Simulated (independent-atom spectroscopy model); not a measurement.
Calculated thin-foil intensities (RBEB ionisation, xraylib yields and rates) for an ideal detector. Only a fixed set of main lines is modelled (Kα, Kβ; from Sc Lℓ, Lη, Lα, Lβ1-4,6,15, Lγ1-3; from Gd Mα and Mβ, which are rough), and Siegbahn partners within 80 eV are merged at their weighted mean. Lines under 0.5 % are left out. Conditions: 300 keV beam, spectrum up to 20 keV.

Question: Every element of the compound shows at least one peak. Which elements are present, and in what ratio?

```
energy (keV)  relative intensity
       1.487               100.0
       1.554                 1.3
       2.503                 3.2
       2.660                0.97
       2.838                86.9
       2.990                32.3
       3.062                 7.5
       3.087                0.60
       3.172                 7.0
       3.329                 2.7
       3.553                 1.3
       4.993                 1.6
       5.633                40.6
       6.196                 2.7
       6.206                18.0
       6.317                 4.0
       6.587                 6.8
       7.183                 3.1
       7.482                 1.6
```

In this model the signal per atom, relative to the largest, is 0.767 for the peak at 1.487, 1.00 for the peak at 2.838, 0.934 for the peak at 5.633.

Answer: SmAl₃Pd₂. Assignments: 1.487 Al Kα1,2, 1.554 Al Kβ1,3, 2.503 Pd Lℓ, 2.660 Pd Lη, 2.838 Pd Lα1,2, 2.990 Pd Lβ1, 3.062 Pd Lβ3,4, 3.087 Pd Lβ6, 3.172 Pd Lβ2,15, 3.329 Pd Lγ1, 3.553 Pd Lγ2,3, 4.993 Sm Lℓ, 5.633 Sm Lα1,2, 6.196 Sm Lβ4, 6.206 Sm Lβ1, 6.317 Sm Lβ3, 6.587 Sm Lβ2,15, 7.183 Sm Lγ1, 7.482 Sm Lγ2,3. Intensity over signal per atom gives Al 100.0/0.767 ≈ 130, Pd 86.9/1.00 ≈ 87, Sm 40.6/0.934 ≈ 43, in the ratio 3 : 2 : 1.
